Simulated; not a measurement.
**Al2P3H3O9: what each run costs**

Cell: 34 atoms, space group P6_3/m, a = 7.858 Å, b = 7.858 Å, c = 7.086 Å, α = 90.00°, β = 90.00°, γ = 120.00°.

All runs are DFT with the program on 1 thread of Arm Neoverse V2 (aarch64; 8 cores open to the job, memory cap 3.0 GiB, no GPU), a shared host.

Task: Rank the runs by wall time, shortest first.
A. single point, PBE, 420 eV, 4×4×3 k-points, smearing 0.02 eV
B. relaxation of the ions, PBE, 420 eV, 4×4×3 k-points, smearing 0.02 eV
C. single point at relaxed positions, r2SCAN, 500 eV, 4×4×3 k-points, smearing 0.02 eV

Result: A (49 s, 0.74 GiB), C (80 s, 1.5 GiB), B (3.3 min, 0.75 GiB).
